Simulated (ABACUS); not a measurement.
# MgTe (F-43m) in ABACUS: further runs

One crystal, MgTe, is run at these levels: PBE; tasks: equation of state.

Program: ABACUS 3.10.1. These are calculated values, not measurements. Logs are shortened: lines on timing, memory, paths and dates and some standing lists are left out, and cuts for length are marked.

## (1) Starting point

Symmetry: F-43m, No. 216, cubic system. The conventional cell has a = 6.464 Å, b = 6.464 Å, c = 6.464 Å, α = 90.00°, β = 90.00°, γ = 90.00°. Te (site symmetry -43m) has 4 Mg at 2.80 Å as nearest neighbours. Around Mg (site symmetry -43m) lie 4 Te at 2.80 Å.

The cell comes from a database or a generator and needn't be the stable form of this composition.

## (2) Equation of state, PBE, 31.74 Å³/atom (volume scaled by 0.94)

The input, INPUT:

```
INPUT_PARAMETERS
suffix              MgTe
calculation         scf
basis_type          lcao
pseudo_dir          ./
orbital_dir         ./
symmetry            1
dft_functional      pbe
ecutwfc             100
pseudo_rcut         10
nspin               1
nbands              14
ks_solver           genelpa
smearing_method     fd
smearing_sigma      0.00367493
scf_thr             1e-07
scf_nmax            100
mixing_type         broyden
mixing_beta         0.7
cal_force           1
cal_stress          1
out_mul             1
```

The input, STRU:

```
ATOMIC_SPECIES
Te 127.6000 Te.upf
Mg 24.3050 Mg.upf

NUMERICAL_ORBITAL
Te_confined-atom_8au_1s1p1d.orb
Mg_confined-atom_8au_2s1p.orb

LATTICE_CONSTANT
1.8897261246

LATTICE_VECTORS
0.0000000000 3.1660211513 3.1660211513
3.1660211513 0.0000000000 3.1660211513
3.1660211513 3.1660211513 0.0000000000

ATOMIC_POSITIONS
Direct

Te
0.0
1
0.2500000000 0.2500000000 0.2500000000 1 1 1

Mg
0.0
1
0.0000000000 0.0000000000 0.0000000000 1 1 1
```

The input, KPT:

```
K_POINTS
0
Gamma
7 7 7 0 0 0
```

Potentials or basis: PseudoDojo NC SR 0.4.1 PBE standard, SZ LCAO (the cutoffs set its grid).

Launch:

```sh
> OMP_NUM_THREADS=1 mpirun -np 4 abacus > log
```

running log:

```text
ABACUS v3.10.1

               Atomic-orbital Based Ab-initio Computation at UStc

 ------------------------------------------------------------------------------------

 READING GENERAL INFORMATION
                           global_out_dir = OUT.MgTe/
                           global_in_card = INPUT
                               pseudo_dir = ./
[... 8 lines left out ...]

 READING ATOM TYPE 1
                               atom label = Te
                      L=0, number of zeta = 1
                      L=1, number of zeta = 1
                      L=2, number of zeta = 1
             number of atom for this type = 1

 READING ATOM TYPE 2
                               atom label = Mg
                      L=0, number of zeta = 2
                      L=1, number of zeta = 1
             number of atom for this type = 1

                        TOTAL ATOM NUMBER = 2
DIRECT COORDINATES
    atom                   x                   y                   z     mag                  vx                  vy                  vz
taud_Te1            0.2500000000        0.2500000000        0.2500000000  0.0000        0.0000000000        0.0000000000        0.0000000000
taud_Mg1            0.0000000000        0.0000000000        0.0000000000  0.0000        0.0000000000        0.0000000000        0.0000000000

                          Volume (Bohr^3) = 428.32
                             Volume (A^3) = 63.4704

 Lattice vectors: (Cartesian coordinate: in unit of a_0)
                   +0            +3.16602            +3.16602
             +3.16602                  +0            +3.16602
             +3.16602            +3.16602                  +0
 Reciprocal vectors: (Cartesian coordinate: in unit of 2 pi/a_0)
            -0.157927           +0.157927           +0.157927
            +0.157927           -0.157927           +0.157927
            +0.157927           +0.157927           -0.157927
 The esolver type has been set to : ksdft_lcao

                PAO radial cut off (Bohr) = 10

 Read in pseudopotential file is Te.upf
                     pseudopotential type = NC
          exchange-correlation functional = PBE
                 nonlocal core correction = 1
                        valence electrons = 16
                                     lmax = 2
                           number of zeta = 3
[... 7 lines left out ...]
                PAO radial cut off (Bohr) = 10

 Read in pseudopotential file is Mg.upf
                     pseudopotential type = NC
          exchange-correlation functional = PBE
                 nonlocal core correction = 0
                        valence electrons = 10
                                     lmax = 1
                           number of zeta = 3
                     number of projectors = 4
                           L of projector = 0
                           L of projector = 0
                           L of projector = 1
                           L of projector = 1
     initial pseudo atomic orbital number = 14

 SETUP THE ELECTRONS NUMBER
            electron number of element Te = 16
      total electron number of element Te = 16
            electron number of element Mg = 10
      total electron number of element Mg = 10
            AUTOSET number of electrons:  = 26
                           occupied bands = 13
                                   NLOCAL = 14
                                   NBANDS = 14
                                   NBANDS = 14
                                   NLOCAL = 14

%%%%%%%%%%%%%%%%%%%%%%%%%%%%%%%%%%%%%%%%%%%%%%%%%%%%%%%%%%%%%%%%%%%%%%%%%%%%%%%%%%%%%%%%%%%%%%%%%%%%%%%%%%
 Warning: the number of valence electrons in pseudopotential > 6 for Te: [Kr] 4d10 5s2 5p4
 Warning: the number of valence electrons in pseudopotential > 2 for Mg: [Ne] 3s2
 Pseudopotentials with additional electrons can yield (more) accurate outcomes, but may be less efficient.
 If you're confident that your chosen pseudopotential is appropriate, you can safely ignore this warning.
%%%%%%%%%%%%%%%%%%%%%%%%%%%%%%%%%%%%%%%%%%%%%%%%%%%%%%%%%%%%%%%%%%%%%%%%%%%%%%%%%%%%%%%%%%%%%%%%%%%%%%%%%%

 SETUP THE PLANE WAVE BASIS
 energy cutoff for charge/potential (unit:Ry) = 400
            fft grid for charge/potential = [ 54, 54, 54 ]
                        fft grid division = [ 2, 2, 2 ]
        big fft grid for charge/potential = [ 27, 27, 27 ]
                                     nbxx = 5103
                                     nrxx = 40824

 SETUP PLANE WAVES FOR CHARGE/POTENTIAL
                    number of plane waves = 57655
                         number of sticks = 1969

 PARALLEL PW FOR CHARGE/POTENTIAL
     PROC   COLUMNS(POT)             PW
        1            493          14414
        2            491          14414
        3            492          14414
        4            493          14413
 --------------- sum -------------------
        4           1969          57655
[... 70 lines left out ...]

[... K-POINTS DIRECT COORDINATES: 20 rows ...]

 SETUP PLANE WAVES FOR WAVE FUNCTIONS
     energy cutoff for wavefunc (unit:Ry) = 100
              fft grid for wave functions = [ 54, 54, 54 ]
                    number of plane waves = 8873
                         number of sticks = 571

 PARALLEL PW FOR WAVE FUNCTIONS
     PROC   COLUMNS(POT)             PW
        1            144           2218
        2            143           2219
        3            142           2218
        4            142           2218
 --------------- sum -------------------
        4            571           8873

 SET NONLOCAL PSEUDOPOTENTIAL PROJECTORS
[... 6 lines left out ...]

 SETUP SEARCHING RADIUS FOR PROGRAM TO SEARCH ADJACENT ATOMS
                  longest orb rcut (Bohr) = 8
   longest nonlocal projector rcut (Bohr) = 2.3
                     search radius (Bohr) = 20.6
              searching radius is (Bohr)) = 20.6
         searching radius unit is (Bohr)) = 1.89
                         PeriodicBoundary = 1
                        Radius(unit:lat0) = 10.9
                                   glayer = [ 4, 4, 4 ]
                             glayer_minus = [ 3, 3, 3 ]

Find the coordinate range of the input atom(unit:lat0).
                                  min_tau = [ -19, -19, -19 ]
                                  max_tau = [ 20.6, 20.6, 20.6 ]
                                BoxNumber = [ 7, 7, 7 ]

 SETUP EXTENDED REAL SPACE GRID FOR GRID INTEGRATION
                          real space grid = [ 54, 54, 54 ]
                 big cell numbers in grid = [ 27, 27, 27 ]
             meshcell numbers in big cell = [ 2, 2, 2 ]
                        extended fft grid = [ 32, 32, 32 ]
                dimension of extened grid = [ 92, 92, 92 ]
                            UnitCellTotal = 125
              Atom number in sub-FFT-grid = 2
    Local orbitals number in sub-FFT-grid = 14
                                ParaV.nnr = 3051
                                 init_chg = atomic

 LCAO ALGORITHM --------------- ION=   1  ELEC=   1--------------------------------

 Density error is 0.0670947679847
----------------------------------------------------------
     Energy           Rydberg                 eV
----------------------------------------------------------
 E_KohnSham     -328.4620239717      -4468.9551026276
 E_Harris       -326.6347803831      -4444.0941781881
 E_Fermi        0.4957754874         6.7453715568
----------------------------------------------------------
[... 69 lines left out ...]
 Density error is 7.38856268487e-08
----------------------------------------------------------
     Energy           Rydberg                 eV
----------------------------------------------------------
 E_KohnSham     -328.4625031985      -4468.9616228425
 E_KS(sigma->0) -328.4625031985      -4468.9616228425
 E_Harris       -328.4625006291      -4468.9615878848
 E_band         -46.3318565606       -630.3772481431
 E_one_elec     -215.1571972667      -2927.3638485374
 E_Hartree      109.9448502820       1495.8764295925
 E_xc           -65.3980826107       -889.7865617803
 E_Ewald        -157.8520736031      -2147.6876421172
 E_entropy(-TS) -0.0000000000        -0.0000000001
 E_descf        0.0000000000         0.0000000000
 E_exx          0.0000000000         0.0000000000
 E_Fermi        0.5510589600         7.4975417900
----------------------------------------------------------

 charge density convergence is achieved
 final etot is -4468.9616228 eV
 EFERMI = 7.49754179 eV

 STATE ENERGY(eV) AND OCCUPATIONS    NSPIN == 1
 1/20 kpoint (Cartesian) = 0.0000 0.0000 0.0000 (1807 pws)
       1       -71.8260     0.00583090
       2       -38.5413     0.00583090
       3       -38.5413     0.00583090
       4       -38.5413     0.00583090
       5       -27.5100     0.00583090
       6       -27.5100     0.00583090
       7       -27.5100     0.00583090
       8       -27.4903     0.00583090
       9       -27.4903     0.00583090
      10       -4.36314     0.00583090
      11        6.20549     0.00583090
      12        6.20549     0.00583090
      13        6.20549     0.00583090
      14        8.42448    5.18154e-11
[... 66 lines left out ...]
       1       -71.8260       0.139942
       2       -38.5414       0.139942
       3       -38.5413       0.139942
       4       -38.5413       0.139942
       5       -27.5106       0.139942
       6       -27.5097       0.139942
       7       -27.5096       0.139942
       8       -27.4903       0.139942
       9       -27.4901       0.139942
      10       -3.88562       0.139942
      11        3.73726       0.139942
      12        5.67183       0.139942
      13        5.69111       0.139942
      14        10.7257    1.27858e-29

[... levels at 14 further k points ...]

 correction force for each atom along direction 1 is 0.0934384
 correction force for each atom along direction 2 is 0.0341351
 correction force for each atom along direction 3 is 0.0407854
------------------------------------------------------------------------------------------
 TOTAL-FORCE (eV/Angstrom)
------------------------------------------------------------------------------------------
                       Te1         0.0000000000         0.0000000000         0.0000000000
                       Mg1         0.0000000000         0.0000000000         0.0000000000
------------------------------------------------------------------------------------------

----------------------------------------------------------------
 TOTAL-STRESS (KBAR)
----------------------------------------------------------------
        52.6188135239         0.0000000000         0.0000000000
         0.0000000000        52.6188135239         0.0000000000
         0.0000000000         0.0000000000        52.6188135239
----------------------------------------------------------------
 TOTAL-PRESSURE: 52.618814 KBAR

 --------------------------------------------
 !FINAL_ETOT_IS -4468.9616228425220470 eV
 --------------------------------------------
```

It took 3 s on 4 MPI ranks of Intel Xeon at 2.80GHz (Skylake/Cascade Lake), shared host; peak memory 0.36 GiB.

These settings aren't checked as converged: the numbers below hold their error.

What came out:

| Quantity | Value |
| --- | --- |
| Free energy | -4468.9616 eV |
| Pressure | 5.3 GPa |
| Band gap on the k mesh | 2.22 eV, direct |
| Mulliken charges | Te -1.13; Mg +1.13 e |

Caveat: the atomic orbitals were generated for these runs and aren't a published set; Mulliken charges move with the basis; spin-orbit coupling is left out, which moves the levels of the heavy elements; the basis of atomic orbitals isn't converged, which shifts pressures, moduli and gaps.

## (3) Equation of state, PBE, 32.41 Å³/atom (volume scaled by 0.96)

INPUT is that of step 2.

STRU: that of step 2 with these lines changed.

```diff
@@ -12,5 +12,5 @@
 LATTICE_VECTORS
-0.0000000000 3.1660211513 3.1660211513
-3.1660211513 0.0000000000 3.1660211513
-3.1660211513 3.1660211513 0.0000000000
+0.0000000000 3.1883178095 3.1883178095
+3.1883178095 0.0000000000 3.1883178095
+3.1883178095 3.1883178095 0.0000000000
```

KPT is that of step 2.

Potentials or basis: PseudoDojo NC SR 0.4.1 PBE standard, SZ LCAO (the cutoffs set its grid).

Launch:

```sh
> OMP_NUM_THREADS=1 mpirun -np 4 abacus > log
```

It took 2.7 s on 4 MPI ranks of Intel Xeon at 2.80GHz (Skylake/Cascade Lake), shared host; peak memory 0.36 GiB.

These settings aren't checked as converged: the numbers below hold their error.

Results:

```yaml
Free_energy: -4469.0017 eV
Pressure: 4.3 GPa
Band_gap_on_the_k_mesh: 2.08 eV, direct
Mulliken_charges: Te -1.12; Mg +1.12 e
```

Caveat: the atomic orbitals were generated for these runs and aren't a published set; Mulliken charges move with the basis; spin-orbit coupling is left out, which moves the levels of the heavy elements; the basis of atomic orbitals isn't converged, which shifts pressures, moduli and gaps.

## (4) Equation of state, PBE, 33.09 Å³/atom (volume scaled by 0.98)

INPUT is that of step 3.

STRU: that of step 3 with these lines changed.

```diff
@@ -12,5 +12,5 @@
 LATTICE_VECTORS
-0.0000000000 3.1883178095 3.1883178095
-3.1883178095 0.0000000000 3.1883178095
-3.1883178095 3.1883178095 0.0000000000
+0.0000000000 3.2103069030 3.2103069030
+3.2103069030 0.0000000000 3.2103069030
+3.2103069030 3.2103069030 0.0000000000
```

KPT is that of step 3.

Launch:

```sh
> OMP_NUM_THREADS=1 mpirun -np 4 abacus > log
```

Run time: 2.6 s. Hardware: 4 MPI ranks of Intel Xeon at 2.80GHz (Skylake/Cascade Lake), shared host; peak memory 0.4 GiB.

The run converged, but some of its settings lie outside the range that counts as converged, so its numbers aren't taken as properties of the crystal.

Results:

```yaml
Free_energy: -4469.0335 eV
Pressure: 3.4 GPa
Band_gap_on_the_k_mesh: 1.94 eV, direct
Mulliken_charges: Te -1.11; Mg +1.11 e
```

Caveat: the atomic orbitals were generated for these runs and aren't a published set; Mulliken charges move with the basis; spin-orbit coupling is left out, which moves the levels of the heavy elements; the basis of atomic orbitals isn't converged, which shifts pressures, moduli and gaps.

## (5) Equation of state, PBE, 33.76 Å³/atom

INPUT is that of step 4.

STRU: that of step 4 with these lines changed.

```diff
@@ -12,5 +12,5 @@
 LATTICE_VECTORS
-0.0000000000 3.2103069030 3.2103069030
-3.2103069030 0.0000000000 3.2103069030
-3.2103069030 3.2103069030 0.0000000000
+0.0000000000 3.2319988239 3.2319988239
+3.2319988239 0.0000000000 3.2319988239
+3.2319988239 3.2319988239 0.0000000000
```

KPT is that of step 4.

Launch:

```sh
> OMP_NUM_THREADS=1 mpirun -np 4 abacus > log
```

Wall time 2.7 s (4 MPI ranks of Intel Xeon at 2.80GHz (Skylake/Cascade Lake), shared host); peak memory 0.4 GiB.

The run converged, but some of its settings lie outside the range that counts as converged, so its numbers aren't taken as properties of the crystal.

What came out:

| Item | Value |
| --- | --- |
| Free energy | -4469.0581 eV |
| Pressure | 2.5 GPa |
| Band gap on the k mesh | 1.82 eV, direct |
| Mulliken charges | Te -1.10; Mg +1.10 e |

Caveat: the atomic orbitals were generated for these runs and aren't a published set; Mulliken charges move with the basis; spin-orbit coupling is left out, which moves the levels of the heavy elements; the basis of atomic orbitals isn't converged, which shifts pressures, moduli and gaps.

## (6) Equation of state, PBE, 34.44 Å³/atom (volume scaled by 1.02)

INPUT is that of step 5.

STRU: that of step 5 with these lines changed.

```diff
@@ -12,5 +12,5 @@
 LATTICE_VECTORS
-0.0000000000 3.2319988239 3.2319988239
-3.2319988239 0.0000000000 3.2319988239
-3.2319988239 3.2319988239 0.0000000000
+0.0000000000 3.2534034134 3.2534034134
+3.2534034134 0.0000000000 3.2534034134
+3.2534034134 3.2534034134 0.0000000000
```

KPT is that of step 5.

Potentials or basis: PseudoDojo NC SR 0.4.1 PBE standard, SZ LCAO (the cutoffs set its grid).

Launch:

```sh
> OMP_NUM_THREADS=1 mpirun -np 4 abacus > log
```

Run time: 2.8 s. Hardware: 4 MPI ranks of Intel Xeon at 2.80GHz (Skylake/Cascade Lake), shared host; peak memory 0.36 GiB.

The run converged, but some of its settings lie outside the range that counts as converged, so its numbers aren't taken as properties of the crystal.

Results:

* Free energy: -4469.0766 eV
* Pressure: 1.8 GPa
* Band gap on the k mesh: 1.69 eV, direct
* Mulliken charges: Te -1.09; Mg +1.09 e

Caveat: the atomic orbitals were generated for these runs and aren't a published set; Mulliken charges move with the basis; spin-orbit coupling is left out, which moves the levels of the heavy elements; the basis of atomic orbitals isn't converged, which shifts pressures, moduli and gaps.

## (7) Equation of state, PBE, 35.11 Å³/atom (volume scaled by 1.04)

INPUT is that of step 6.

STRU: that of step 6 with these lines changed.

```diff
@@ -12,5 +12,5 @@
 LATTICE_VECTORS
-0.0000000000 3.2534034134 3.2534034134
-3.2534034134 0.0000000000 3.2534034134
-3.2534034134 3.2534034134 0.0000000000
+0.0000000000 3.2745300016 3.2745300016
+3.2745300016 0.0000000000 3.2745300016
+3.2745300016 3.2745300016 0.0000000000
```

KPT is that of step 6.

Launch:

```sh
> OMP_NUM_THREADS=1 mpirun -np 4 abacus > log
```

Wall time 2.6 s (4 MPI ranks of Intel Xeon at 2.80GHz (Skylake/Cascade Lake), shared host); peak memory 0.36 GiB.

These settings aren't checked as converged: the numbers below hold their error.

What came out:

```
Free energy            : -4469.0887 eV
Pressure               : 1.1 GPa
Band gap on the k mesh : 1.58 eV, direct
Mulliken charges       : Te -1.08; Mg +1.08 e
```

Caveat: the atomic orbitals were generated for these runs and aren't a published set; Mulliken charges move with the basis; spin-orbit coupling is left out, which moves the levels of the heavy elements; the basis of atomic orbitals isn't converged, which shifts pressures, moduli and gaps.

## (8) Equation of state, PBE, 35.79 Å³/atom (volume scaled by 1.06)

INPUT is that of step 7.

STRU: that of step 7 with these lines changed.

```diff
@@ -12,5 +12,5 @@
 LATTICE_VECTORS
-0.0000000000 3.2745300016 3.2745300016
-3.2745300016 0.0000000000 3.2745300016
-3.2745300016 3.2745300016 0.0000000000
+0.0000000000 3.2953874429 3.2953874429
+3.2953874429 0.0000000000 3.2953874429
+3.2953874429 3.2953874429 0.0000000000
```

KPT is that of step 7.

Launch:

```sh
> OMP_NUM_THREADS=1 mpirun -np 4 abacus > log
```

Run time: 2.8 s. Hardware: 4 MPI ranks of Intel Xeon at 2.80GHz (Skylake/Cascade Lake), shared host; peak memory 0.4 GiB.

These settings aren't checked as converged: the numbers below hold their error.

What came out:

| Quantity | Value |
| --- | --- |
| Free energy | -4469.0957 eV |
| Pressure | 0.5 GPa |
| Band gap on the k mesh | 1.47 eV, direct |
| Mulliken charges | Te -1.07; Mg +1.07 e |

Caveat: the atomic orbitals were generated for these runs and aren't a published set; Mulliken charges move with the basis; spin-orbit coupling is left out, which moves the levels of the heavy elements; the basis of atomic orbitals isn't converged, which shifts pressures, moduli and gaps.

## (9) Equation of state, PBE

Potentials or basis: PseudoDojo NC SR 0.4.1 PBE standard, SZ LCAO (the cutoffs set its grid).

This step only gathers the single runs of the series.

These settings aren't checked as converged: the numbers below hold their error.

Results:

```
Equilibrium volume : 36.44 Å³/atom (rough: see the caveat)
Bulk modulus       : 28 GPa (rough)
```

Caveat: the atomic orbitals were generated for these runs and aren't a published set; the minimum lies near or beyond the end of the volumes run; the basis of atomic orbitals isn't converged, which shifts pressures, moduli and gaps.
